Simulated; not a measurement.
Theory: DFT, PBE, PAW with the program's default frozen-core files, scalar-relativistic.

Each compound is held at the geometry listed; prototypes and MP cells needn't be known phases (conventional cell, sites, settings):

SnS: F-43m, a = 6.52 Å, b = 6.52 Å, c = 6.52 Å, α = 90.00°, β = 90.00°, γ = 90.00°; Sn 4a (0.000 0.000 0.000), S 4d (0.250 0.250 0.750); zincblende type, relaxed by us; 10×10×10 k mesh, smearing 0.08 eV, no spin
MnSn2: I4/mcm, a = 6.65 Å, b = 6.65 Å, c = 5.42 Å, α = 90.00°, β = 90.00°, γ = 90.00°; Mn 4a (0.000 0.000 0.250), Sn 8h (0.159 0.659 0.000); COD 1538365, reported, may be off; 8×8×7 k mesh, smearing 0.05 eV, cell moment 4.5 μB from parallel starts
SnSe: F-43m, a = 6.78 Å, b = 6.78 Å, c = 6.78 Å, α = 90.00°, β = 90.00°, γ = 90.00°; Sn 4a (0.000 0.000 0.000), Se 4d (0.250 0.250 0.750); zincblende type, relaxed by us; 12×12×12 k mesh, smearing 0.05 eV, no spin
SnTe: F-43m, a = 7.21 Å, b = 7.21 Å, c = 7.21 Å, α = 90.00°, β = 90.00°, γ = 90.00°; Sn 4a (0.000 0.000 0.000), Te 4d (0.250 0.250 0.750); zincblende type, relaxed by us; 9×9×9 k mesh, smearing 0.05 eV, no spin
SnO: F-43m, a = 5.48 Å, b = 5.48 Å, c = 5.48 Å, α = 90.00°, β = 90.00°, γ = 90.00°; Sn 4a (0.000 0.000 0.000), O 4d (0.250 0.250 0.750); zincblende type, relaxed by us; 12×12×12 k mesh, smearing 0.08 eV, no spin

Semilocal functionals give too small gaps and can close them; gaps under 0.4 eV may also close off the mesh.

Spin–orbit coupling is left out, though it moves levels of the heavy atoms by tenths of an eV or more.

The table gives the Bader charge on Sn.

| compound | charge | gap |
| --- | --- | --- |
| SnS (F-43m) | ? | 0.17 eV |
| MnSn2 (I4/mcm) | ? | none |
| SnSe (F-43m) | +0.84 e | 0.05 eV |
| SnTe (F-43m) | +0.64 e | 0.08 eV |
| SnO (F-43m) | +1.23 e | none |

Fill in "charge" for the row "SnS (F-43m)".

+0.98 e.

Fill in "charge" for the row "MnSn2 (I4/mcm)".

-0.04 e.

Time and hardware: 5 timed runs behind this (inputs of 2 to 6 atoms) took 19 to 64 s of wall time each (median 22 s), on 1 to 2 threads of Arm Neoverse V1 or Intel Xeon Platinum 8259CL (Skylake/Cascade Lake), where recorded. Some hosts were shared, and the program was a development build.
